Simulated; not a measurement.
How CaGaSi stores the work of compression

Method: DFT PBE, scalar-relativistic, plane waves, PAW. (420 eV cutoff, 12×12×10 k-mesh, Gaussian smearing of 0.10 eV, no spin polarisation)

Starting point, cell and atoms relaxed:

```yaml
crystal:
  lattice:
    - [4.14927, 0.00000, 0.00000]
    - [-2.07463, 3.59337, 0.00000]
    - [0.00000, 0.00000, 4.36476]
  atoms:
    - { symbol: Ca, position: [0.66667, 0.33333, 0.00000] }
    - { symbol: Ga, position: [0.00000, 0.00000, 0.50000] }
    - { symbol: Si, position: [0.33333, 0.66667, 0.50000] }
```

Cell and atoms were relaxed at each target pressure within the start's symmetry (P-6m2), at zero temperature; other phases can be more stable under pressure. H = E + PV with P the target; E is the free energy at the smearing used, whose derivative the pressure is, per atom and counted from zero pressure. The mesh named is that at zero pressure; some other pressures ran on another.

```csv
P (GPa),V (Å³/atom),E − E0 (meV),H − H0 (meV)
0,21.693,0.0,0.0
1,21.318,1.2,134.2
4,20.327,16.2,523.7
12,18.446,106.6,1488.1
25,16.485,326.9,2899.2
50,13.530,921.5,5143.9
90,11.782,1664.8,8283.3
```

Task: Thermodynamics gives dH/dP = V along a relaxed path. Integrate V over P by the trapezoid rule and compare with the computed enthalpies.

Result: With 1 eV/Å³ = 160.22 GPa, each step adds the mean volume times ΔP / 160.22:
```tsv
P (GPa)	∫V dP (meV)	H − H0 (meV)	difference (meV)
1	134.2	134.2	0.0
4	524.1	523.7	0.4
12	1492.1	1488.1	4.0
25	2909.3	2899.2	10.0
50	5251.0	5143.9	107.1
90	8410.7	8283.3	127.4
```

The rule runs 127.4 meV high at 90 GPa. Between 25 and 50 GPa the cell collapses within the same symmetry (a 3.93 → 4.08 Å, b 3.93 → 4.08 Å, c 3.70 → 2.82 Å), so V falls steeply somewhere between these two points, and the points alone don't tell where.

Task: At 90 GPa, how much of the enthalpy change is stored energy and how much is the PV term?

Result: E rises by 1665 meV/atom and PV is 90 × 11.782 / 160.22 = 6619 meV/atom, so PV makes 80 % of ΔH. So between rival structures at high pressure a small difference in volume can outweigh the difference in energy: 1 % of this volume is worth 66.2 meV/atom at this pressure.

Task: What bulk modulus do the lowest pressures give, and how is the compression shared among the axes?

Result: From the pressures that the runs reached, -0.99 GPa (22.128 Å³) and 0.98 GPa (21.318 Å³), B = −ΔP/Δln V = 1.97 / 0.0373 = 53 GPa, a mean over that range. The linear compressibilities −Δln(length)/ΔP are 4.01 along a, 4.01 along b, 10.89 along c (in TPa⁻¹). With fixed angles they add up to 1/B: 18.91 against 18.91. Softest: c, at 58 % of the volume change per axis.

Cost: 8 of the runs behind this (inputs of 3 atoms) took 34 s to 2.3 min of wall time each (median 56 s), on one thread of Arm Neoverse V2 (where recorded). Of these: PBE cell relaxation, 49 s. Some hosts were shared, and the program was a development build.
